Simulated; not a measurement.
# ZrO2 (Fm-3m): further runs

Runs on ZrO2. Level: rPW86-PBE+rVV10. Tasks: single point, equation of state.

Everything below comes from runs of the program. Logs are shortened: lines on timing, memory, paths and dates and some standing lists are left out, and cuts for length are marked.

## (1) The crystal as given

It takes space group Fm-3m (No. 225, cubic). Conventional cell: a = 5.090 Å, b = 5.090 Å, c = 5.090 Å, α = 90.00°, β = 90.00°, γ = 90.00°. Zr (site symmetry m-3m) is surrounded by 8 O at 2.20 Å. O (site symmetry -43m) is surrounded by 4 Zr at 2.20 Å.

Measurements of this composition are mostly on another form, of space group No. 14.

## (2) Single point, rPW86-PBE+rVV10, 10.33 Å³/atom (volume scaled by 0.94)

input.yaml reads:

```yaml
crystal:
  lattice:
    - [0.0, 2.4931178683, 2.4931178683]
    - [2.4931178683, 0.0, 2.4931178683]
    - [2.4931178683, 2.4931178683, 0.0]
  atoms:
    - { symbol: Zr, position: [0.0, 0.0, 0.0] }
    - { symbol: O, position: [0.75, 0.75, 0.75] }
    - { symbol: O, position: [0.25, 0.25, 0.25] }
hamiltonian:
  xc: { exchange: rpw86, correlation: pbe }
  pseudopotentials: { kind: paw }
  dispersion: rvv10
kpoints:
  mp_grid: { grid: [9, 9, 9] }
scf:
  occupations: { method: fermi_dirac, width: 0.05 }
output:
  forces: true
  stress: true
  eigenvalues: true
```

Potentials or basis: built-in PAW.

Started as:

```
> dft run input.yaml --threads 2 --pin off --max-ram 5120MiB --backend cpu --events-out ev --progress --plain --runs-dir out
```

Standard output:

```text
Warning: RAYON_NUM_THREADS=2 ignored (pool sized by the plan → 2); use --threads N
Engine: dft, aarch64-unknown-linux-gnu
Pseudopotentials: kind: paw
Pseudopotential: Zr, paw, valence charge 12, recommended cutoff 420 eV (normal), Zr.paw
Pseudopotential: O, paw, valence charge 6, recommended cutoff 420 eV (normal), O.paw
Functional definition: unnamed
  exchange = rpw86_x
  correlation = pbe_c + rvv10(6.3, 0.0093)
Crystal: 3 atoms, lattice volume = 30.993 Å³
Basis set: ecut = 420 eV, 609 PW (Γ), exchange–correlation on 54×54×54 points (8 copies of the dense FFT grid, shifted against one another)
Bands: 16, of which v1, the nominal top of the filled ones, is band 12 counted from 1 (11 counted from 0)
Symmetry: 48 space group operations
Space group: Fm-3m (ITA 225), of the structure as read, at distance tolerance 3.1e-5 Å
k-points: 35 of 729
Non-local potential: Zr, projectors of the file, l = 0: 3, l = 1: 2, l = 2: 2, l = 3: 2
Non-local potential: O, projectors of the file, l = 0: 2, l = 1: 2, l = 2: 1
PAW form: soft (Blöchl's): semilocal exchange-correlation on the pseudo side does not see the compensation charge
rVV10 density: all electrons in the spheres
PAW frozen core: Zr, regenerated for the run's functional, and the local potential with it (the file was generated under x = pbe(κ = 0.804, μ = 0.2195149727645171), c = pbe(β = 0.06672455060314922))
PAW frozen core: O, regenerated for the run's functional, and the local potential with it (the file was generated under x = pbe(κ = 0.804, μ = 0.2195149727645171), c = pbe(β = 0.06672455060314922))
PAW one-centre angular grid: Zr, 590 points (default); XC on 64 Gauss nodes
PAW one-centre angular grid: O, 110 points (default); XC on 64 Gauss nodes
Initial density: superposition of atomic densities (neutral atoms: chi_scale 0, normalization atom), corrected by the library's trained network
Initial wavefunctions: pseudopotential atomic-orbital guess
Functional: x = rpw86, c = pbe(β = 0.06672455060314922) + rvv10(b = 6.3, C = 0.0093)
SCF iter   1: F=—  HF=-5369.623575 eV  |F-HF|=—  |Δ(HF+E_count)|=         —  Δρ=1.96e-2  dr2=8.44e-2  ethr=1.77e-3  ⟨swp⟩=5.6  Hψ=2612  notcnv=0
preconditioner: auto → none  [insulator: Δε(μ)=3.872 eV  Ē_g=17.806 eV  σ=0.050 eV  W_gap=1.00  n_scr=14 (ndim 8)  ℏωp=31.3 eV  f_vac=0.018  D(μ)=0.00/eV (n_scr^D=0)  ε∞_Penn≈4.1]
SCF iter   2: F=—  HF=-5369.612763 eV  |F-HF|=—  |Δ(HF+E_count)|=   1.08e-2  Δρ=1.25e-2  dr2=4.54e-2  ethr=3.51e-4  ⟨swp⟩=2.1  Hψ=1239  notcnv=0
SCF iter   3: F=—  HF=-5369.601041 eV  |F-HF|=—  |Δ(HF+E_count)|=   1.17e-2  Δρ=1.54e-3  dr2=2.53e-4  ethr=1.89e-4  ⟨swp⟩=2.0  Hψ=916  notcnv=0
SCF iter   4: F=—  HF=-5369.601171 eV  |F-HF|=—  |Δ(HF+E_count)|=   1.30e-4  Δρ=1.83e-4  dr2=4.99e-6  ethr=1.06e-6  ⟨swp⟩=2.1  Hψ=901  notcnv=0
SCF iter   5: F=—  HF=-5369.601174 eV  |F-HF|=—  |Δ(HF+E_count)|=   2.39e-6  Δρ=3.03e-5  dr2=1.44e-7  ethr=2.08e-8  ⟨swp⟩=2.0  Hψ=953  notcnv=0
SCF iter   6: F=-5369.601174 eV  HF=-5369.601174 eV  |F-HF|=3.49e-9  |Δ(HF+E_count)|=  7.19e-10  Δρ=8.24e-6  dr2=4.67e-9  ethr=4.17e-10  ⟨swp⟩=5.1  Hψ=2589  notcnv=0
SCF 1 converged in 6 iterations: F = -5369.601174 eV  dr2 = 4.67e-9
SCF converged after 6 iterations
Free energy (F): -5369.601174 eV
Harris-Foulkes:  -5369.601174 eV  (|F-HF|=3.49e-9)
Internal energy: -5369.601174 eV  (E = F + TS)
E sigma→0 (E₀):  -5369.601174 eV
Fermi energy:    15.044188 eV
--- Per-component energies (eV) ---
  E_band       = -34.459520
  E_kinetic    = 694.327671
  E_local      = -1092.078092  (includes V_loc(G=0)·N_el)
  E_nonlocal   = 169.824289
  E_hartree    = 364.505032
  E_xc         = -312.081961
  E_vxc        = -385.972412  (∫ρ·V_xc dr)
  E_paw        = -3317.422102  (= ΣΔE_a)
  E_vpaw       = -149.575707  (= ΣTr[D̂ρ^β])
  E_aug_tail   = 0.004064  (compensation charges beyond the density's cutoff)
  E_ewald      = -1876.758251
  E_core_change = 0.078175  (= ΣΔE_core)
  E_smearing   = -0.000000  (= −TS)
  E_closure    = -0.000000  (closes the sum)
  Σ components = -5369.601174   (vs F -5369.601174, Δ=0.00e0)
--- Forces (eV/Å), atoms counted from 1 ---
  atom   1  Zr    -0.00000000     0.00000000    -0.00000000
  atom   2  O     -0.00000000    -0.00000000     0.00000000
  atom   3  O      0.00000000     0.00000000     0.00000000
  max |Σ_I F_I| component: 5.78e-18 eV/Å
--- Stress (GPa, compression-positive) ---
       26.332975       0.000000      -0.000000
       -0.000000      26.332975      -0.000000
       -0.000000      -0.000000      26.332975
  P = ⅓ Tr σ = 26.3330 GPa (263.330 kbar)
--- Band table (eV; the first three rows and the last of 35) ---
  k-point 0: bands = ["-34.5964", "-12.3600", "-12.3600", "-12.3600", "-5.2062", "-2.4258", "7.7145", "7.7145", "7.7145", "12.6975", "12.6975", "12.6975", "16.8037", "16.8037", "20.1452", "23.4054"]
  k-point 1: bands = ["-34.5889", "-12.4806", "-12.3706", "-12.3706", "-4.9975", "-2.5704", "7.8432", "7.8432", "8.0859", "12.3971", "12.4555", "12.4555", "17.0630", "17.0630", "20.5354", "22.9167"]
  k-point 2: bands = ["-34.5699", "-12.7634", "-12.3974", "-12.3974", "-4.5280", "-2.8466", "8.1717", "8.1717", "8.9937", "11.7553", "11.9956", "11.9956", "17.4988", "17.4988", "20.6291", "22.7264"]
  k-point 34: bands = ["-34.5121", "-13.0402", "-12.8974", "-12.5773", "-3.3152", "-3.1732", "8.1399", "8.6134", "10.5049", "10.9419", "11.9518", "12.8855", "17.8648", "18.1334", "20.1401", "20.3266"]
```

It took 1.1 s on 2 threads of Arm Neoverse V1, shared host; peak memory 0.32 GiB.

Results:

* Free energy: -5369.6012 eV
* Pressure: 26.3 GPa
* Band gap on the k mesh: 3.60 eV, indirect (least direct gap 4.11 eV)

Caveat: odd divisions of the mesh miss points on the zone boundary, where band edges often lie, so the gap on the mesh can be too wide; the pressure holds a Pulay correction of +0.8 GPa for the finite cutoff; the PAW data sets come from PBE, with cores solved anew for the run's functional, which leaves a small shift of forces and pressure.

## (3) Single point, rPW86-PBE+rVV10, 10.55 Å³/atom (volume scaled by 0.96)

input.yaml: that of step 2 with these lines changed.

```diff
@@ -2,5 +2,5 @@
   lattice:
-    - [0.0, 2.4931178683, 2.4931178683]
-    - [2.4931178683, 0.0, 2.4931178683]
-    - [2.4931178683, 2.4931178683, 0.0]
+    - [0.0, 2.5106756148, 2.5106756148]
+    - [2.5106756148, 0.0, 2.5106756148]
+    - [2.5106756148, 2.5106756148, 0.0]
   atoms:
```

Potentials or basis: built-in PAW.

Started as:

```
> dft run input.yaml --threads 2 --pin off --max-ram 5120MiB --backend cpu --events-out ev --progress --plain --runs-dir out
```

Run time: 1.1 s. Hardware: 2 threads of Arm Neoverse V1, shared host; peak memory 0.32 GiB.

The run converged. Its results:

```
Free energy            : -5369.6954 eV
Pressure               : 19.4 GPa
Band gap on the k mesh : 3.54 eV, indirect (least direct gap 4.04 eV)
```

Caveat: odd divisions of the mesh miss points on the zone boundary, where band edges often lie, so the gap on the mesh can be too wide; the pressure holds a Pulay correction of +0.8 GPa for the finite cutoff; the PAW data sets come from PBE, with cores solved anew for the run's functional, which leaves a small shift of forces and pressure.

## (4) Single point, rPW86-PBE+rVV10, 10.77 Å³/atom (volume scaled by 0.98)

input.yaml: that of step 3 with these lines changed.

```diff
@@ -2,5 +2,5 @@
   lattice:
-    - [0.0, 2.5106756148, 2.5106756148]
-    - [2.5106756148, 0.0, 2.5106756148]
-    - [2.5106756148, 2.5106756148, 0.0]
+    - [0.0, 2.5279911663, 2.5279911663]
+    - [2.5279911663, 0.0, 2.5279911663]
+    - [2.5279911663, 2.5279911663, 0.0]
   atoms:
@@ -21 +21,5 @@
   eigenvalues: true
+  write_density: true
+  write_potential: true
+  elf: true
+  volumetric_format: npy
```

Started as:

```
> dft run input.yaml --threads 2 --pin off --max-ram 5120MiB --backend cpu --events-out ev --progress --plain --runs-dir out
```

Run time: 1.3 s. Hardware: 2 threads of Arm Neoverse V1, shared host; peak memory 0.32 GiB.

The run converged. Its results:

```
Free energy            : -5369.7623 eV
Pressure               : 13.2 GPa
Band gap on the k mesh : 3.48 eV, indirect (least direct gap 3.97 eV)
```

Caveat: odd divisions of the mesh miss points on the zone boundary, where band edges often lie, so the gap on the mesh can be too wide; the pressure holds a Pulay correction of +0.8 GPa for the finite cutoff; the PAW data sets come from PBE, with cores solved anew for the run's functional, which leaves a small shift of forces and pressure.

## (5) Single point, rPW86-PBE+rVV10, 10.99 Å³/atom

input.yaml: that of step 4 with these lines changed.

```diff
@@ -2,5 +2,5 @@
   lattice:
-    - [0.0, 2.5279911663, 2.5279911663]
-    - [2.5279911663, 0.0, 2.5279911663]
-    - [2.5279911663, 2.5279911663, 0.0]
+    - [0.0, 2.5450727058, 2.5450727058]
+    - [2.5450727058, 0.0, 2.5450727058]
+    - [2.5450727058, 2.5450727058, 0.0]
   atoms:
@@ -21,5 +21 @@
   eigenvalues: true
-  write_density: true
-  write_potential: true
-  elf: true
-  volumetric_format: npy
```

Started as:

```
> dft run input.yaml --threads 2 --pin off --max-ram 5120MiB --backend cpu --events-out ev --progress --plain --runs-dir out
```

Run time: 1.2 s. Hardware: 2 threads of Arm Neoverse V1, shared host; peak memory 0.32 GiB.

Results (log left out):

- Free energy: -5369.8050 eV
- Pressure: 7.6 GPa
- Band gap on the k mesh: 3.42 eV, indirect (least direct gap 3.91 eV)

Caveat: odd divisions of the mesh miss points on the zone boundary, where band edges often lie, so the gap on the mesh can be too wide; the pressure holds a Pulay correction of +0.8 GPa for the finite cutoff; the PAW data sets come from PBE, with cores solved anew for the run's functional, which leaves a small shift of forces and pressure.

## (6) Single point, rPW86-PBE+rVV10, 11.21 Å³/atom (volume scaled by 1.02)

input.yaml: that of step 5 with these lines changed.

```diff
@@ -2,5 +2,5 @@
   lattice:
-    - [0.0, 2.5450727058, 2.5450727058]
-    - [2.5450727058, 0.0, 2.5450727058]
-    - [2.5450727058, 2.5450727058, 0.0]
+    - [0.0, 2.5619279831, 2.5619279831]
+    - [2.5619279831, 0.0, 2.5619279831]
+    - [2.5619279831, 2.5619279831, 0.0]
   atoms:
```

Potentials or basis: built-in PAW.

Started as:

```
> dft run input.yaml --threads 2 --pin off --max-ram 5120MiB --backend cpu --events-out ev --progress --plain --runs-dir out
```

Run time: 1.3 s. Hardware: 2 threads of Arm Neoverse V1, shared host; peak memory 0.33 GiB.

Results (log left out):

```yaml
Free_energy: -5369.8257 eV
Pressure: 2.5 GPa
Band_gap_on_the_k_mesh: 3.36 eV, indirect (least direct gap 3.84 eV)
```

Caveat: odd divisions of the mesh miss points on the zone boundary, where band edges often lie, so the gap on the mesh can be too wide; the pressure holds a Pulay correction of +0.7 GPa for the finite cutoff; the PAW data sets come from PBE, with cores solved anew for the run's functional, which leaves a small shift of forces and pressure.

## (7) Single point, rPW86-PBE+rVV10, 11.43 Å³/atom (volume scaled by 1.04)

input.yaml: that of step 6 with these lines changed.

```diff
@@ -2,5 +2,5 @@
   lattice:
-    - [0.0, 2.5619279831, 2.5619279831]
-    - [2.5619279831, 0.0, 2.5619279831]
-    - [2.5619279831, 2.5619279831, 0.0]
+    - [0.0, 2.5785643453, 2.5785643453]
+    - [2.5785643453, 0.0, 2.5785643453]
+    - [2.5785643453, 2.5785643453, 0.0]
   atoms:
```

Started as:

```
> dft run input.yaml --threads 2 --pin off --max-ram 5120MiB --backend cpu --events-out ev --progress --plain --runs-dir out
```

Wall time 1.2 s (2 threads of Arm Neoverse V1, shared host); peak memory 0.33 GiB.

Results (log left out):

```yaml
Free_energy: -5369.8264 eV
Pressure: -2.1 GPa
Band_gap_on_the_k_mesh: 3.30 eV, indirect (least direct gap 3.76 eV)
```

Caveat: odd divisions of the mesh miss points on the zone boundary, where band edges often lie, so the gap on the mesh can be too wide; the pressure holds a Pulay correction of +0.7 GPa for the finite cutoff; the PAW data sets come from PBE, with cores solved anew for the run's functional, which leaves a small shift of forces and pressure.

## (8) Single point, rPW86-PBE+rVV10, 11.65 Å³/atom (volume scaled by 1.06)

input.yaml: that of step 7 with these lines changed.

```diff
@@ -2,5 +2,5 @@
   lattice:
-    - [0.0, 2.5785643453, 2.5785643453]
-    - [2.5785643453, 0.0, 2.5785643453]
-    - [2.5785643453, 2.5785643453, 0.0]
+    - [0.0, 2.5949887648, 2.5949887648]
+    - [2.5949887648, 0.0, 2.5949887648]
+    - [2.5949887648, 2.5949887648, 0.0]
   atoms:
```

Started as:

```
> dft run input.yaml --threads 2 --pin off --max-ram 5120MiB --backend cpu --events-out ev --progress --plain --runs-dir out
```

Wall time 1.3 s (2 threads of Arm Neoverse V1, shared host); peak memory 0.33 GiB.

It converged, with:

```
Free energy            : -5369.8094 eV
Pressure               : -6.2 GPa
Band gap on the k mesh : 3.25 eV, indirect (least direct gap 3.69 eV)
```

Caveat: odd divisions of the mesh miss points on the zone boundary, where band edges often lie, so the gap on the mesh can be too wide; the pressure holds a Pulay correction of +0.7 GPa for the finite cutoff; the PAW data sets come from PBE, with cores solved anew for the run's functional, which leaves a small shift of forces and pressure.

## (9) Equation of state, rPW86-PBE+rVV10

Potentials or basis: built-in PAW.

No new run: the results of the series are fitted here.

What came out:

* Equilibrium volume: 11.33 Å³/atom
* Bulk modulus: 235 GPa
* Pressure derivative of the bulk modulus: 4.3

Energy against volume, from the lowest point:
```tsv
volume (Å³/atom)	energy (meV/atom)
10.331	75.08
10.551	43.67
10.770	21.35
10.990	7.12
11.210	0.24
11.430	0.00
11.650	5.67
```

Caveat: the potentials were made for another functional, which shifts forces and pressure.
